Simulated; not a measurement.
# How far is PAW off for Ba2N?

```
Ba N
1.0
     1.99540    1.15204    7.35967
    -1.99540    1.15204    7.35967
     0.00000   -2.30409    7.35967
Ba N
2 1
Direct
  0.26690 0.26690 0.26690
  0.73310 0.73310 0.73310
  0.00000 0.00000 0.00000
```

Atoms are numbered in the order listed.

The cell is COD entry 1535917, as deposited and not checked against the literature; nothing was relaxed.

No spin–orbit coupling, which matters for the heavy atoms here.

All numbers are computed: DFT, PBE, PAW with the program's default frozen-core files, scalar-relativistic; DFT, PBE, all-electron PAW with datasets made for the crystal, scalar-relativistic; DFT, PBE, all-electron LAPW, scalar-relativistic.

For PAW: a Γ-centred 9×9×9 k mesh, Fermi–Dirac smearing of 0.02 eV, cutoff 420 eV, no spin polarisation. The crystal-made all-electron datasets (AE datasets) take a cutoff of 260 eV at this cell. LAPW targets a basis error of 1 meV/atom. The runs share mesh, smearing and spin set-up. Plane-wave (PAW) pressures include the program's estimate of the Pulay term.

Stress and pressure are positive in compression.

Levels count from the Fermi level.

```tsv
quantity	PAW	AE datasets	LAPW
pressure (GPa)	1.20	1.21	1.21
stress xx (GPa)	0.89	0.90	0.90
stress zz (GPa)	1.81	1.82	1.82
force on Ba1, z (eV/Å)	-0.161	-0.163	-0.163
highest filled level at S2 (eV)	-1.551	-1.551	-1.551
lowest empty level at S2 (eV)	0.795	0.795	0.795
highest filled level at Γ (eV)	-1.544	-1.544	-1.544
lowest empty level at Γ (eV)	1.746	1.746	1.746
highest filled level at T (eV)	-0.757	-0.757	-0.757
lowest empty level at T (eV)	0.466	0.467	0.467
```

PAW's pressure differs from the LAPW value by about 0.01 GPa or less.

Time and hardware: 3 timed runs behind this (inputs of 3 atoms) needed 33 to 89 s of wall time each, on one thread of Arm Neoverse V1. Launch command: `dft run input.yaml --threads 1 --pin off --max-ram 4096MiB --backend cpu --events-out ev --progress --plain --runs-dir out`. The hosts were shared, so the times are rough. The program was a development build.
